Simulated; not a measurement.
A trial structure of NbB₂ was built thus: random cell by space group and Wyckoff sites (P-6m2, No. 187). Its size is a rough estimate.

```yaml
crystal:
  lattice:
    - [4.19541, 0.00000, 0.00000]
    - [-2.09770, 3.63333, 0.00000]
    - [0.00000, 0.00000, 4.63954]
  atoms:
    - { symbol: Nb, position: [0.33333, 0.66667, 0.00000] }
    - { symbol: Nb, position: [0.00000, 0.00000, 0.50000] }
    - { symbol: B, position: [0.33333, 0.66667, 0.37569] }
    - { symbol: B, position: [0.33333, 0.66667, 0.62431] }
    - { symbol: B, position: [0.66667, 0.33333, 0.62351] }
    - { symbol: B, position: [0.66667, 0.33333, 0.37649] }
```

These are results of DFT PBE, scalar-relativistic, plane waves, PAW, not measurements. Cutoff 420 eV, Gaussian smearing, Γ-centred meshes. Cell and atoms relax first on a coarse mesh and then on a finer one. In between, the cell is made exact in the group found at 0.06 Å. In metals the finer mesh still leaves noise of several meV/atom or more. The steps can't lower the symmetry of their start. No spin polarisation in the relaxation; trial moments died out in a coarse test.

A guess keeps its type if space group and coordination stay and the shape of the cell changes little (axis ratios within about 15 %, angles within 6°); the volume may change.

Question: Will the relaxed cell still be of the starting type?

Answer: It doesn't keep its type. The symmetry stays P-6m2 (No. 187). The volume per atom shrinks by 14.1 %, from 11.8 to 10.1 Å³. The shortest distance goes from 1.15 Å (B–B) to 1.77 Å (B–B). The ratio c/a of the conventional cell changes by a factor of 2.30. Counting neighbours within 15 % of an atom's shortest distance, the start has B 1, Nb 2/12 and the end B 3, Nb 2/12. In detail, at the end Nb on its first site has 2 B at 2.24 Å and 6 B at 2.60 Å; Nb on its second site is surrounded by 6 B at 2.37 Å and 6 B at 2.59 Å; B on its first site is surrounded by 3 B at 1.77 Å, 1 Nb at 2.24 Å and 3 Nb at 2.37 Å; 1 more site not described.

```xyz
6
Lattice="3.0195 0.0000 0.0000 -1.5098 2.6150 0.0000 0.0000 0.0000 7.6947" Properties=species:S:1:pos:R:3 pbc="T T T"
Nb    0.0000    1.7433    0.0000
Nb    0.0000    0.0000    3.8473
B     0.0000    1.7433    2.2381
B     0.0000    1.7433    5.4566
B     1.5098    0.8717    5.7605
B     1.5098    0.8717    1.9342
```

The last run used a 12×12×6 mesh (in the run's order of axes) for its 6-atom cell and Gaussian smearing of 0.10 eV. Symmetry constrained the relaxation, so the result can be a saddle point. Another cell of NbB2 relaxed alike, in P6/mmm (a cell as deposited in COD), lies 0.38 eV/atom lower, so this cell isn't the stable form at this level.

In counts of neighbours, a slash parts the counts of unlike sites.

Wall time of the runs, where recorded: PBE single point (2 runs, 6 atoms), 1.6 to 4.6 s each; PBE cell relaxation (3 runs, 3 to 6 atoms), 14 to 46 s each. They ran on one thread of Intel Xeon 6975P-C (Granite Rapids). Launch command: `dft run input.yaml --threads 1 --pin off --max-ram 2560MiB --backend cpu --events-out ev --progress --plain --runs-dir out`. The times give a sense of scale, and aren't a controlled comparison. The hosts were shared, and the program was a development build.
